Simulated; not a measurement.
# Notes on a calculation: LuAsO4 (zircon structure)

**What was measured.** A cell as deposited of tetragonal LuAsO4 (space group I4_1/amd), temperature not stated, from the Crystallography Open Database (1973, doi:10.1107/S0567740873002098), has a, c = 6.949, 6.227 Å and 12.53 Å³/atom.

Computed with an electronic-structure code (plane waves, PAW, 420 eV cutoff): PBE, scalar-relativistic, no spin polarisation, Γ-centred 6×6×6 mesh, 0.05 eV Gaussian smearing. The datasets are the program's generated set soft_2.

The start was a prototype's sites filled with these elements; the Crystallography Open Database holds the compound in this structure.

The first cell, 1 % over the database's volume:

```yaml
crystal:
  lattice:
    - [-3.47404, 3.47404, 3.14548]
    - [3.47404, -3.47404, 3.14548]
    - [3.47404, 3.47404, -3.14548]
  atoms:
    - { symbol: As, position: [0.50000, 0.50000, 0.00000] }
    - { symbol: As, position: [0.25000, 0.75000, 0.50000] }
    - { symbol: Lu, position: [0.75000, 0.25000, 0.50000] }
    - { symbol: Lu, position: [0.00000, 0.00000, 0.00000] }
    - { symbol: O, position: [0.13610, 0.32010, 0.81600] }
    - { symbol: O, position: [0.61390, 0.92990, 0.68400] }
    - { symbol: O, position: [0.24590, 0.92990, 0.31600] }
    - { symbol: O, position: [0.50410, 0.32010, 0.18400] }
    - { symbol: O, position: [0.67990, 0.86390, 0.18400] }
    - { symbol: O, position: [0.07010, 0.75410, 0.68400] }
    - { symbol: O, position: [0.07010, 0.38610, 0.31600] }
    - { symbol: O, position: [0.67990, 0.49590, 0.81600] }
```

The steps in volume:

```
run  level  k-mesh                    kind  V (Å³/atom)  P (GPa)  E − E(final) (meV/atom)  gap on the mesh (eV)
  1    PBE   6×6×6  cell and atoms relaxed        13.02      0.0                      0.0                  3.67
```

Cell and atoms are those of this level's equilibrium.

The final structure (symmetry read at 0.01 Å). It takes space group I4_1/amd (No. 141, tetragonal). Conventional cell: a = 7.050 Å, b = 7.050 Å, c = 6.290 Å, α = 90.00°, β = 90.00°, γ = 90.00°. As (site symmetry -4m2) has 4 O at 1.71 Å as nearest neighbours. Lu (site symmetry -4m2) has 8 O at 2.28 to 2.39 Å as nearest neighbours. O (site symmetry m) has 1 As at 1.71 Å as nearest neighbours. (Shells end 15 % past the nearest neighbour.)

```
atom  site  symmetry       x       y       z
  As    4b      -4m2  0.0000  0.0000  0.5000
  Lu    4a      -4m2  0.0000  0.5000  0.2500
   O   16h       .m.  0.5000  0.3178  0.8207
```

- At the final geometry the gap, band path included, is 3.67 eV.
- The equation of state gives B0 = 125 GPa.
- The elastic tensor is positive definite (smallest eigenvalue 23 GPa).
- Against the elements' standard states, run alike and uncorrected, the formation energy is -2.32 eV/atom.
- The runs in the table took roughly 2.4 core-minutes.

**Reading the result.**

Within 0.6 eV of the edges the projected states are 92 % O 2p at the top of the valence band and 29 % As 4s at the bottom of the conduction band. The conduction edge mixes several shells, so no single label fits the gap.

**Against experiment.** PBE gives 7.050, 6.290 Å and 13.02 Å³/atom, +3.9 % in volume (+1.3 % in length) from the database's cell. PBE usually overestimates volumes by a few per cent.

Kohn–Sham gaps of semilocal functionals lie under measured ones, often by a third or more. Scalar-relativistic only: spin–orbit splittings of the heavy atoms' levels are missing.

Hardware used for the timed run behind this: 4 threads of Intel Xeon Gold 6455B (Sapphire Rapids). The host was shared with other jobs. The program was a development build.
